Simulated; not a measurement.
The calculation used DFT r2SCAN, scalar-relativistic, plane waves, PAW. Settings: cutoff 500 eV, Γ-centred meshes no coarser than 0.19 Å⁻¹ for metals and 0.3 Å⁻¹ for insulators (2π included), Gaussian smearing.

These are static lattice energies at zero pressure. Larger cells and other orderings weren't all tried, so the list isn't exhaustive. For metals, differences of a few meV/atom aren't resolved. No run is spin-polarised.

3 distinct structures were compared, and only named types are asked about.

Question: Which is lower for TiAl₃, the Cu3Au (L1_2) or the TiAl3 (D0_22) structure, and by how much?

Answer: The TiAl3 (D0_22) structure, by 24 meV/atom. It takes 15.7 Å³/atom against 15.5.

Run times: 6 of the runs behind this (r2SCAN cell relaxation) needed 19 s to 3.3 min of wall time each (median 1.7 min), on 1 to 2 threads of Arm Neoverse V1 or Arm Neoverse V2 (where recorded). Some shared hosts; development build.
